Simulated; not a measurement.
A crystal relaxed with r2SCAN has space group P6_3/mmc (No. 194) and a = 4.156 Å, c = 9.647 Å.

| atom | site | x | y | z |
| --- | --- | --- | --- | --- |
| K | 2a | 0.0000 | 0.0000 | 0.0000 |
| Cu | 2d | 0.3333 | 0.6667 | 0.7500 |
| Xx | 2c | 0.3333 | 0.6667 | 0.2500 |

With r2SCAN the gap is 0.61 eV and direct, at Γ. With HSE06 the gap is 1.35 eV and direct, at Γ. The PBE gap is direct at Γ: 0.24 eV. Meshes: r2SCAN 12×12×4, HSE06 6×6×2, PBE 12×12×4.

Problem. Which element is Xx?
A. Se
B. S
C. Te
D. O

Solution. A. Xx is Se: KCuSe (started from an entry of an open crystallographic database). Around K lie 6 Se at 3.40 Å and 6 Cu at 3.40 Å; around Cu lie 3 Se at 2.40 Å and 6 K at 3.40 Å; around Se lie 3 Cu at 2.40 Å and 6 K at 3.40 Å.

Calculated for a static, non-magnetic cell.

The runs are scalar-relativistic, without spin-orbit coupling.

The meshes of the hybrids are coarse, so their gaps aren't converged to the digits shown.

Time and hardware: 7 timed runs behind this (inputs of 6 atoms) took 12 s to 2.1 min of wall time each (median 25 s), on 2 threads of AMD EPYC 7R13 (Zen 3), plus one NVIDIA H100 GPU for 2 of the runs. The hosts were shared, so the times are rough. The program was a development build.
